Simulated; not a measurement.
## Stress against strain in ZrRh

```
CELL_PARAMETERS angstrom
3.29500 0.00000 0.00000
0.00000 3.29500 0.00000
0.00000 0.00000 3.29500
ATOMIC_POSITIONS crystal
Zr 0.50000 0.50000 0.50000
Rh 0.00000 0.00000 0.00000
```

Atoms are numbered in the order listed.

The cell comes from COD entry 1523579, which wasn't checked; take it as a given geometry.

Spin polarisation is left out, and whether a magnetic state lies lower isn't shown here.

Theory: DFT, PBEsol, all-electron LAPW, scalar-relativistic.

The runs use a Γ-centred 11×11×11 k mesh, Fermi–Dirac smearing of 0.05 eV, basis error target 1 meV/atom, no spin polarisation.

The strain is applied along the Cartesian axes of the cell as listed (γ is the engineering shear, twice εxy = εyz = εzx). Fractional coordinates are held (clamped ions).

σ is the change of stress from the unstrained cell, whose pressure is -6.11 GPa (positive in compression); in σ tension is positive, so slopes are stress–strain coefficients at that pressure. In a metal the k mesh adds noise.

Only quantities that a quadratic follows smoothly over the whole series are listed; rougher ones are left out.

```csv
γ,σxy (GPa)
-0.0200,-0.81
0.0000,0.00
0.0100,0.34
0.0200,0.66
```

**Question.** Fit the series and read off the stiffness at zero strain.

**Answer.** Least-squares fits y = p0 + p1 x + p2 x² to the rows give σxy (GPa): p1 = 36.7, p2 = -180. So C44 (clamped ions) = 37 GPa.

**Question.** One run, at γ = -0.0100, is withheld. Predict its row.

**Answer.** The fits give -0.39; the run gave -0.38.

Time and hardware: 5 timed runs behind this (inputs of 2 atoms) took 41 to 53 s of wall time each (median 52 s), on one thread of Arm Neoverse V1. Launch command: `dft run input.yaml --threads 1 --pin off --max-ram 3072MiB --backend cpu --events-out ev --progress --plain --runs-dir out`. The hosts were shared, so the times are rough. The program was a development build.
